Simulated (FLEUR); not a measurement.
## PrBi under changes of volume

One of the cells (33.511 Å³/atom); the others are scaled copies at fixed shape and fractional positions:

```
CELL_PARAMETERS angstrom
0.00000 3.22400 3.22400
3.22400 0.00000 3.22400
3.22400 3.22400 0.00000
ATOMIC_POSITIONS crystal
Bi 0.50000 0.50000 0.50000
Pr 0.00000 0.00000 0.00000
```

* Program: FLEUR MaX-R8.1 (later development tree)
* Functional: AM05
* Potentials or basis: all-electron
* Basis: FLAPW
* Kmax: 4.1 1/bohr
* k mesh: 7 × 7 × 7
* Occupations: fermi-dirac, width 0.05 eV
* Spin: collinear spin, ferromagnetic start
* Starting moments: [0.0, 2.001] μB

```csv
volume (Å³/atom),energy over the lowest point (meV/atom),moment (μB per cell)
31.500,9.69,1.99
32.170,?,?
33.511,0.00,2.01
34.851,12.23,2.03
35.521,22.05,2.04
```

Q: What does the run at 32.170 Å³/atom give?

A: Energy over the lowest point 2.19 meV/atom; moment 1.99 μB per cell.

Worked out: A Birch-Murnaghan fit of order 2 (a polynomial in V^(-2/3)) to the other rows has its minimum at 33.02 Å³/atom with B0 = V·E''(V) = 44 GPa. It gives 2.36 meV/atom at 32.170 Å³/atom, against the run's 2.19. A straight line through the other rows of the moment, of slope 0.0124 μB per Å³/atom, gives 2.00 μB, against the run's 1.99.

Energies are extrapolated to zero smearing.

Caveats: the magnetic or orbital state may not be the lowest; without U or exact exchange the f levels are misplaced, which can close gaps and shift moments and volumes.

Time and hardware: 5 timed runs behind this (AM05 equation of state; inputs of 2 atoms) took 3.4 to 4 min of wall time each (median 3.9 min), on one thread of Arm Neoverse V2. Launch command: `inpgen -f crystal.txt -profile fastHighL; fleur_MPI`. The hosts were shared with other jobs.
